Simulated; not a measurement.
Space group Pm-3m (No. 221). a = 3.719 Å, b = 3.719 Å, c = 3.719 Å, α = 90.00°, β = 90.00°, γ = 90.00°
```
atom site symmetry x y z
  Cu    3c    4/mm.m  0.0000  0.5000  0.5000
  Pd    1a m-3m  0.0000  0.0000  0.0000
```

Equation of state of this Cu3Pd structure (not necessarily the ground state), with shape and atoms relaxed at each volume where symmetry leaves them free. It has no gap at any of these volumes. These are results of an electronic-structure code, DFT PBE, scalar-relativistic, plane waves, PAW, not measurements.

Settings: cutoff 420 eV, Γ-centred mesh 12×12×12 on the computed 4-atom cell, Gaussian smearing of 0.10 eV; no spin polarisation.

| V (Å³/atom) | E − E(largest V) (meV/atom) | P (GPa) |
| --- | --- | --- |
| 11.321 | 63.05 | 26.42 |
| 11.707 | 10.02 | 17.90 |
| 12.093 | -24.25 | 10.81 |
| 12.479 | -42.91 | 4.91 |
| 12.864 | -48.63 | 0.02 |
| 13.250 | -43.62 | -4.03 |
| 13.636 | -29.75 | -7.39 |
| 14.151 | 0.00 | -11.00 |

**Question.** Fit a third-order Birch–Murnaghan equation to E(V).

**Answer.** V0 = 12.87 Å³/atom, B0 = 148 GPa, B0' = 5.2.

Cost: 8 runs of about 1.6 core-minutes in all, on Arm Neoverse V2 (shared hosts).